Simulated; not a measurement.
Polymorphs and borrowed structures of MgO

MgO was placed in 12 structures, taken from a database of computed structures, borrowed from other compounds or built from prototypes, and relaxed with PBEsol and then r2SCAN+rVV10 in a plane-wave code, symmetry kept. Energies are static, from a final single point; gaps are the least over its mesh and special points. Computed values for non-magnetic cells; some structures come from databases, others from prototypes and may be hypothetical.

| start | ends in | volume (Å³/atom) | energy, r2SCAN+rVV10 (meV/atom) | gap, r2SCAN+rVV10 (eV) | shaken (PBEsol) |
| --- | --- | --- | --- | --- | --- |
| HgF type (No. 139) | I4/mmm | 12.49 | 287 | 3.38 | falls 247 meV |
| NiAs type | P6_3/mmc | 9.36 | 160 | 5.36 | returns (16 atoms) |
| wurtzite | P6_3mc | 11.70 | 134 | 4.17 | returns (16 atoms) |
| rocksalt | Fm-3m | 9.23 | 0 | 5.71 | returns (16 atoms) |
| 4H polytype | P6_3mc | 11.79 | 155 | 4.28 | returns (16 atoms) |
| TlCl type (No. 63) | Cmcm | 10.74 | 260 | 3.88 | falls 234 meV |
| h-MgO type | P6_3/mmc | 10.93 | 77 | 4.05 | returns (16 atoms) |
| CsCl type (No. 221) | Pm-3m | 8.96 | 806 | 3.52 | falls 496 meV |
| database cell Fm-3m (2 atoms) | Fm-3m | 9.23 | 0 | 5.71 | returns (8 atoms) |
| CsCl type | Pm-3m | 8.96 | 806 | 3.52 | falls 586 meV |
| BeO type (No. 186) | P6_3mc | 11.70 | 134 | 4.17 | returns (8 atoms) |
| InSe type (No. 12) | Cmcm | 10.74 | 260 | 3.88 | falls 234 meV |

Energies count from the lowest cell; the last column tells what a randomly displaced small cell does when relaxed without symmetry, which tests only the distortions that fit it.

Of the symmetric cells the lowest is the one started from database cell Fm-3m (2 atoms), which ends in Fm-3m (No. 225), 77 meV an atom below the next (h-MgO type). With PBEsol some shaken cells land within 15 meV an atom of the lowest symmetric one. Other structures, not tried here, could lie lower.

The start from rocksalt relaxes into the same structure as database cell Fm-3m (2 atoms). The start from BeO type (No. 186) relaxes into the same structure as wurtzite. The start from InSe type (No. 12) relaxes into the same structure as TlCl type (No. 63). The start from CsCl type relaxes into the same structure as CsCl type (No. 221). The falls are PBEsol's, in meV an atom on the shaken cell's own mesh; a cell that falls isn't a minimum, and its place in the table may change once it distorts.

The cells in order of energy (the first three):
- database cell Fm-3m (2 atoms): Fm-3m, 9.23 Å³ an atom. Mg is surrounded by 6 O at 2.10 Å; O is surrounded by 6 Mg at 2.10 Å.
- h-MgO type: P6_3/mmc, 10.93 Å³ an atom. Around Mg lie 5 O at 2.01–2.09 Å; around O lie 5 Mg at 2.01–2.09 Å.
- wurtzite: P6_3mc, 11.70 Å³ an atom. Mg is surrounded by 4 O at 1.97–1.98 Å; O is surrounded by 4 Mg at 1.97–1.98 Å.

The lowest symmetric cell:
```yaml
crystal:
  lattice:
    - [0.00000, 2.09755, 2.09755]
    - [2.09755, 0.00000, 2.09755]
    - [2.09755, 2.09755, 0.00000]
  atoms:
    - { symbol: Mg, position: [0.00000, 0.00000, 0.00000] }
    - { symbol: O, position: [0.50000, 0.50000, 0.50000] }
```

Wall-clock times: r2SCAN+rVV10 single point (12 runs, 2 to 8 atoms), 2 to 34 s each on 2 threads; r2SCAN+rVV10 relaxation (12 runs, 2 to 8 atoms), 4.5 s to 1.9 min each on 2 threads; PBEsol relaxation (24 runs, 2 to 16 atoms), 1.8 s to 19 min each on 2 threads, plus one NVIDIA H100 GPU for 6 of the runs. They ran on 2 threads of various AMD EPYC, Arm Neoverse and Intel Xeon processors, plus one NVIDIA H100 GPU for 6 of the runs. Launch command of the longest: `dft run input.yaml --threads 2 --pin off --max-ram 2211MiB --backend cpu --events-out ev --progress --plain --runs-dir out`. The times give a sense of scale, and aren't a controlled comparison. The hosts were shared, and the program was a development build.
